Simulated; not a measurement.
## Relaxing SrPd₂

The calculation used DFT r2SCAN, scalar-relativistic, plane waves, PAW. Run with 500 eV cutoff, 8×8×8 k-mesh, Gaussian smearing of 0.10 eV, no spin polarisation.

What was changed: relaxed at -3 GPa.

Command:

```bash
dft run input.yaml --threads 1 --pin off --max-ram 2560MiB --backend cpu --events-out ev --progress --plain --runs-dir out
```

Input:

```yaml
crystal:
  lattice:
    - [0.0, 3.9657327384, 3.9657327384]
    - [3.9657327384, 0.0, 3.9657327384]
    - [3.9657327384, 3.9657327384, 0.0]
  atoms:
    - { symbol: Sr, position: [0.5, 0.5, 0.5] }
    - { symbol: Sr, position: [0.75, 0.75, 0.75] }
    - { symbol: Pd, position: [0.125, 0.125, 0.125] }
    - { symbol: Pd, position: [0.625, 0.125, 0.125] }
    - { symbol: Pd, position: [0.125, 0.125, 0.625] }
    - { symbol: Pd, position: [0.125, 0.625, 0.125] }
basis:
  ecutwfc: 500
kpoints:
  mp_grid: { grid: [8, 8, 8] }
hamiltonian:
  xc: r2scan
scf:
  occupations: { method: gaussian, width: 0.1 }
output:
  forces: true
  stress: true
  eigenvalues: true
relax:
  adjacent_minimum: "off"
  f_tol: 0.008
  max_steps: 50
  cell: { stress_tol: 0.08, p_target: -3.0 }
```

F is the free energy. Steps run on the plane waves of an earlier cell, but the last one, and at times one on the way, on a freshly chosen basis, so a repeated geometry can differ a little in energy. The relaxation lowers the enthalpy F + PV at the target pressure, so F itself can rise.

Steps:

```csv
step,F − F(1) (eV),largest force component (eV/Å),V (Å³/atom),P (GPa)
1,0.0000,0.000,20.790,-2.39
2,0.0299,0.000,21.055,-3.36
3,0.0177,0.000,20.956,-3.01
4,0.0169,0.000,20.956,-3.00
```

Relaxed structure:

```yaml
crystal:
  lattice:
    - [0.00000, 3.97630, 3.97630]
    - [3.97630, 0.00000, 3.97630]
    - [3.97630, 3.97630, 0.00000]
  atoms:
    - { symbol: Sr, position: [0.50000, 0.50000, 0.50000] }
    - { symbol: Sr, position: [0.75000, 0.75000, 0.75000] }
    - { symbol: Pd, position: [0.12500, 0.12500, 0.12500] }
    - { symbol: Pd, position: [0.62500, 0.12500, 0.12500] }
    - { symbol: Pd, position: [0.12500, 0.12500, 0.62500] }
    - { symbol: Pd, position: [0.12500, 0.62500, 0.12500] }
```

It takes space group Fd-3m (No. 227, cubic). Conventional cell: a = 7.953 Å, b = 7.953 Å, c = 7.953 Å, α = 90.00°, β = 90.00°, γ = 90.00°. Sr (site symmetry -43m) is surrounded by 12 Pd at 3.30 Å and 4 Sr at 3.44 Å. Pd (site symmetry -3m) has 6 Pd at 2.81 Å as nearest neighbours.

The run converged. Time: 51 s on 1 thread of Intel(R) Xeon(R) 6975P-C (Granite Rapids), with other jobs on the host, peak memory 0.94 GiB.